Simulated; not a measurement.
**Sensitivity of the gradients in KBS₄Cl₄O₁₂ to the input**

Cell: a measured structure from the Crystallography Open Database (COD) whose atoms were relaxed with PBE, the cell held.

```cif
data_KBS4Cl4O12
_symmetry_space_group_name_H-M 'Cc'
_symmetry_Int_Tables_number 9
_cell_length_a 8.1468
_cell_length_b 20.0851
_cell_length_c 10.5130
_cell_angle_alpha 90.000
_cell_angle_beta 109.317
_cell_angle_gamma 90.000
loop_
_atom_site_label
_atom_site_type_symbol
_atom_site_symmetry_multiplicity
_atom_site_Wyckoff_symbol
_atom_site_fract_x
_atom_site_fract_y
_atom_site_fract_z
K K 4 a 0.3130 0.0825 0.5954
B B 4 a 0.3827 0.6194 0.9979
S5 S 4 a 0.7145 0.2219 0.0628
S6 S 4 a 0.4737 0.6447 0.7765
S7 S 4 a 0.6495 0.0187 0.9551
S8 S 4 a 0.1802 0.0933 0.2023
Cl13 Cl 4 a 0.4648 0.2410 0.9477
Cl14 Cl 4 a 0.7344 0.1735 0.6488
Cl15 Cl 4 a 0.7662 0.9507 0.8706
Cl16 Cl 4 a 0.3772 0.1598 0.2631
O21 O 4 a 0.7664 0.1772 0.9603
O22 O 4 a 0.3076 0.7842 0.0788
O23 O 4 a 0.7142 0.1848 0.1795
O24 O 4 a 0.4252 0.5983 0.8776
O25 O 4 a 0.5483 0.6027 0.6990
O26 O 4 a 0.5620 0.7038 0.8409
O27 O 4 a 0.8064 0.0608 0.0442
O28 O 4 a 0.5807 0.9831 0.0448
O29 O 4 a 0.5355 0.0584 0.8479
O30 O 4 a 0.5361 0.6404 0.1127
O31 O 4 a 0.2254 0.0436 0.1209
O32 O 4 a 0.1407 0.0733 0.3207
```

One atom of each set is listed; the run and its k-mesh use a cell of 44 atoms with edges of 10.84, 10.84, 10.51 Å.

Reference run. Method: Kohn–Sham DFT, PBE, plane waves and PAW, scalar-relativistic, 420 eV cutoff, Γ-centred 3×3×2 k-points, Fermi–Dirac smearing 0.02 eV.

Task: The input is changed as follows: `total_charge`: not typed → 0.5; `scf.max_iter`: not typed → 60. What happens to V_zz (10²¹ V/m²) and η?

Result: 

```
site  V_zz reference  η reference  V_zz changed  η changed
   K           -1.11         0.63         -1.08       0.66
  S5           -6.13         0.29         -6.07       0.26
  S8           -5.88         0.23         -5.91       0.22
Cl13            37.9         0.03          36.9       0.05
Cl14            37.4         0.05          36.4       0.04
Cl15            38.3         0.04          37.4       0.02
Cl16            38.2         0.04          37.5       0.02
 O21           16.03         0.48         16.07       0.47
 O22           12.54         0.17         12.26       0.18
 O23           12.15         0.23         11.76       0.24
 O26           12.10         0.17         11.86       0.20
 O28           12.52         0.10         12.30       0.13
```

The largest change of V_zz is on Cl14, from 37.4 to 36.4. The whole tensor moves most on Cl13, by 2.07 along its most changed direction. In per cent, |V_zz| changes by -3 on K, -1 to +1 on S, -3 to -2 on Cl, -3 to 0 on O (all sites that start above 0.5). The table leaves out 10 of the 22 sites, with |V_zz| up to 16.10; their tensors move by 0.43 at most along any direction. The statements above cover all sites. The changed cell holds a charge of +0.5 on a uniform background, so it isn't the neutral crystal. At these positions, which the reference run relaxed to, the changed run has forces up to 0.3 eV/Å, so its atoms aren't at their own equilibrium. The changed input holds a charge that the system can't hold, so its numbers aren't properties of the crystal.

Time and hardware: of two timed runs behind this (inputs of 44 atoms), the shorter took 42 s of wall time and the longer 4.4 min, on 4 threads of Intel Xeon 6975P-C (Granite Rapids). Launch command: `dft run input.yaml --threads 4 --pin off --max-ram 8192MiB --backend cpu --events-out ev --progress --plain --runs-dir out`. The hosts were shared, so the times are rough. The program was a development build.
